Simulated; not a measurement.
## CuCl2: the effect of functional

Crystal: CuCl2.

```
Cu Cl
1.0
     4.49031    0.00000    0.00000
     0.00000    4.49031    0.00000
     0.00000    0.00000    4.28873
Cu Cl
1 2
Direct
  0.00000 0.00000 0.00000
  0.00000 0.50000 0.00000
  0.50000 0.00000 0.00000
```

Measurements of this composition are mostly on another form, of space group No. 12.

The cell isn't the ideal one: volume scaled by 0.98.

Alike in all runs:

- Program: an electronic-structure code
- Task: single point
- Potentials or basis: built-in PAW
- k mesh: 6 × 6 × 6
- Occupations: fermi-dirac, width 0.05 eV
- Spin: no spin polarisation

```tsv
functional	cutoff	pressure (GPa)
LDA	420 eV (not typed: the program's choice for these potentials)	?
PBEsol	420 eV (not typed: the program's choice for these potentials)	-1.0
r2SCAN	500 eV (not typed: the program's choice for these potentials)	-0.1
```

Question: What does the run with functional LDA give?

Answer: Pressure -2.7 GPa.

Caveats: an odd number of electrons without spin polarisation forces a metal; a magnetic or distorted state may lie lower; the run has no spin polarisation; the PAW data sets come from PBE, with cores solved anew for the run's functional, which leaves a small shift of forces and pressure; this functional lacks dispersion, which binds the layers, so the pressure and a relaxed spacing across them are unreliable (some runs).

Runs at the PBE level aren't shown here.

Wall times with 3 atoms in the input: PBEsol single point, 3.1 s; LDA single point, 3.3 s; r2SCAN single point, 8.9 s. They ran on one thread of Intel Xeon at 2.3 GHz. Launch command: `dft run input.yaml --threads 1 --pin off --max-ram 3584MiB --backend cpu --events-out ev --progress --plain --runs-dir out`. Each time covers all that its run computed. The hosts were shared, so the times are rough. The program was a development build.
